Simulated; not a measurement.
LuVO₄: a ladder of calculations

Cell of run 1: an entry of the Crystallography Open Database (COD) (the cell was measured well above room temperature), taken as it stands.

```cif
data_LuVO4
_symmetry_space_group_name_H-M 'I4_1/amd:1'
_symmetry_Int_Tables_number 141
_cell_length_a 7.0265
_cell_length_b 7.0265
_cell_length_c 6.2423
_cell_angle_alpha 90.000
_cell_angle_beta 90.000
_cell_angle_gamma 90.000
loop_
_atom_site_label
_atom_site_type_symbol
_atom_site_symmetry_multiplicity
_atom_site_Wyckoff_symbol
_atom_site_fract_x
_atom_site_fract_y
_atom_site_fract_z
Lu Lu 4 a 0.0000 0.5000 0.2500
V V 4 b 0.0000 0.0000 0.5000
O O 16 h 0.0000 0.1868 0.3300
```

One atom of each set is listed; the run and its k-mesh use a cell of 12 atoms with edges of 5.87, 5.87, 5.87 Å.

Relaxed positions (PBE, cell held):

Lu (0.0000, 0.5000, 0.2500)
V (0.0000, 0.0000, 0.5000)
O (0.0000, 0.1876, 0.3247)

All runs are DFT with the program (plane waves and PAW, scalar-relativistic unless spin–orbit coupling is named, Γ-centred meshes, Fermi–Dirac smearing where given) in this cell.

Run 1: PBE, atoms as given; 420 eV, 5×5×5 k-points, smearing 0.02 eV.
Run 2: PBE, atoms relaxed; 420 eV, 5×5×5 k-points, smearing 0.02 eV.
Run 3: r2SCAN, at the relaxed atoms; 500 eV, 5×5×5 k-points, smearing 0.02 eV.

```tsv
run	Lu V_zz (η)	V V_zz (η)	O V_zz (η)
1	13.93 (0.00)	-2.76 (0.00)	-2.07 (0.64)
2	14.23 (0.00)	-3.39 (0.00)	-1.99 (0.86)
3	?	?	?
```

V_zz in 10²¹ V/m².

Question: Estimate the row of run 3.

Answer: Lu: 14.38 (0.00); V: -3.51 (0.00); O: 2.09 (0.90). It lies nearest to run 2, from whose tensors on these sites it differs by 0.24 at most (largest principal value of the difference, on O). Taken one at a time, the positions of the atoms (as given or relaxed) move the tensors on these sites by up to 0.62 (largest principal value of the change, on V), the functional (r2SCAN with its higher cutoff) by 0.24 (O). On some sites the largest principal value moves to another axis from run to run, and the sign of V_zz can flip with it.

Without spin–orbit coupling the gradients at and beside Lu can be off by some per cent, at some sites by more. In runs 1, 3 the atoms aren't at the calculated equilibrium (largest force 1.2, 0.28 eV/Å). The cell isn't the equilibrium one in run 1 (calculated pressure 6 GPa), and the entry's cell may itself be off.

Cost: 3 timed runs behind this (inputs of 12 atoms) took 24 to 79 s of wall time each, on one thread of Arm Neoverse V2. Launch command: `dft run input.yaml --threads 1 --pin off --max-ram 2560MiB --backend cpu --events-out ev --progress --plain --runs-dir out`. The hosts were shared, and the program was a development build.
